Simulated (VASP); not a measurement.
Runs of VASP 6.6.1 on HfSi2. The structure is orthorhombic, space group Cmcm (No. 63). The conventional cell has a = 3.672 Å, b = 14.570 Å, c = 3.641 Å, α = 90.00°, β = 90.00°, γ = 90.00°. Hf (site symmetry m2m) is surrounded by 10 Si at 2.67 to 3.02 Å. Si (site symmetry m2m) is surrounded by 4 Si at 2.59 Å and 4 Hf at 2.78 to 2.79 Å. Si (site symmetry m2m) is surrounded by 2 Si at 2.50 Å and 4 Hf at 2.67 Å. 

| task | potentials or basis | cell | cutoff (eV) | smearing | gap on the mesh (eV) | pressure (GPa) | relaxed volume (Å³/atom) | largest force (eV/Å) |
| --- | --- | --- | --- | --- | --- | --- | --- | --- |
| single point | VASP PAW PBE potentials, release 64 (Hf_pv, Si) | as given | 520 | gaussian 0.015 eV | none | 1.2 | - | (a) |
| relaxation of cell and atoms | VASP PAW PBE potentials, release 64 (Hf_pv, Si) | relaxed | 600 | fermi-dirac 0.05 eV | none | 0.0 | 16.39 | 0.01 |
| band structure | VASP PAW PBE potentials, release 64 (Hf_pv, Si) | as given | 520 | fermi-dirac 0.05 eV | - | 1.2 | - | 0.67 |
| relaxation of cell and atoms | VASP PAW PBE potentials, release 64 (Hf, Si) | relaxed | 580 | fermi-dirac 0.05 eV | none | -0.1 | 16.39 | 0.01 |
| band structure | VASP PAW PBE potentials, release 64 (Hf, Si) | as given | 500 | fermi-dirac 0.05 eV | - | 1.3 | - | 0.69 |

Alike in all rows: level PBE; no spin polarisation; k mesh 8 × 8 × 7.

Question: Fill in the values left out.

Answer: (a) 0.66.

Caveats: spin-orbit coupling is left out, which moves the levels of the heavy elements (some runs).

A k mesh can miss the band edges, and the runs leave out spin-orbit coupling on Hf.

A gap of «none» marks a metal or a gap under the smearing width.

The runs don't all hold the same shells in valence.

Wall time of the runs with 6 atoms in the input: PBE single point, 3.8 min; PBE band structure (2 runs), 7.1 to 11 min each; PBE cell relaxation (2 runs), 21 to 24 min each. They ran on one MPI rank of Intel Xeon Platinum 8259CL (Skylake/Cascade Lake). Launch command: `mpirun -np 1 vasp_std > vasp.out`. This isn't a like-for-like benchmark. The hosts were shared with other jobs.
